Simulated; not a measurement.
# PtPb: properties at the relaxed cell

The task here is to estimate one member of a computed series from the others.

Computed with an electronic-structure code (DFT PBE, scalar-relativistic, plane waves, PAW, unless a step's input says otherwise).

2 further runs of the same task are left out: 2 set aside as unsound or not needed.

### The structure to begin with

The structure is hexagonal, space group P6_3/mmc (No. 194). Conventional cell: a = 3.862 Å, b = 3.862 Å, c = 7.283 Å, α = 90.00°, β = 90.00°, γ = 120.00°. Pt (site symmetry -6m2) is surrounded by 6 Pb at 2.88 Å. Pb (site symmetry -3m) has 6 Pt at 2.88 Å as nearest neighbours.

As a file:

```xyz
4
Lattice="3.8616 0.0000 0.0000 -1.9308 3.3443 0.0000 0.0000 0.0000 7.2830" Properties=species:S:1:pos:R:3 pbc="T T T"
Pt    0.0000    2.2295    1.8208
Pt    1.9308    1.1148    5.4623
Pb    0.0000    0.0000    0.0000
Pb    0.0000    0.0000    3.6415
```

It is the result of an earlier relaxation at this level (volume 23.51 Å³/atom; gap on the mesh: none (metal)).

The first run:

input.yaml

```yaml
crystal:
  lattice:
    - [3.8226311982, 0.0, 0.0]
    - [-1.9113155991, 3.3104957269, 0.0]
    - [0.0, 0.0, 7.2094710279]
  atoms:
    - { symbol: Pt, position: [0.3333333333, 0.6666666667, 0.25] }
    - { symbol: Pt, position: [0.6666666667, 0.3333333333, 0.75] }
    - { symbol: Pb, position: [0.0, 0.0, 0.0] }
    - { symbol: Pb, position: [0.0, 0.0, 0.5] }
basis:
  ecutwfc: 420
kpoints:
  mp_grid: { grid: [12, 12, 6] }
hamiltonian:
  xc: pbe
scf:
  occupations: { method: gaussian, width: 0.1 }
output:
  forces: true
  stress: true
  eigenvalues: true
  write_density: true
  write_potential: true
  elf: true
  volumetric_format: npy
relax:
  adjacent_minimum: "off"
  f_tol: 0.01
  max_steps: 30
  cell: { stress_tol: 0.1, fix: [volume] }
```

Command:

```sh
> dft run input.yaml --threads 1 --pin off --max-ram 2560MiB --backend cpu --events-out ev --progress --plain --runs-dir out
```

Steps of the session up to this table: Point at V/V0 = 0.97; The cell scaled to 1.03 of its volume; Point at V/V0 = 0.94; The cell scaled to 1.06 of its volume; Point at V/V0 = 0.91; The cell scaled to 1.10 of its volume; Volume × 0.88.

One table of the session follows, with a row left open; its other results are not shown here.

It belongs to the step «Energy against volume». 

```
volume (Å³/atom)  energy above the lowest point (meV/atom)  pressure (GPa)
          20.692                                      90.4           11.24
          21.398                                      47.9            8.02
          22.103                                      20.0            4.80
          22.809                                       4.8            2.24
          23.514                                       0.0           -0.04
          24.219                                       4.4           -1.96
          24.925                                         ?               ?
          25.865                                      43.6           -5.55
```

Estimate the missing values for volume (Å³/atom) = 24.925.

Worked estimate for «energy above the lowest point (meV/atom)». A straight line through the neighbours (24.219, 4.4) and (25.865, 43.6) gives 4.4 + (43.6 − 4.4) × (24.925 − 24.219) / (25.865 − 24.219) = 21.2; a parabola fitted to 3 rows on both sides gives 16.3.

**Answer.** energy above the lowest point (meV/atom): 16.7; pressure (GPa): -3.69. In «energy above the lowest point (meV/atom)» the line misses by +4.5 and the parabola by -0.4.

Wall time of the runs with 4 atoms in the input, where recorded: PBE fixed-volume relaxation (7 runs), 29 to 54 s each; PBE cell relaxation, 50 s. They ran on one thread of Intel Xeon Platinum 8488C (Sapphire Rapids). The times give a sense of scale, and aren't a controlled comparison. The hosts were shared, and the program was a development build.
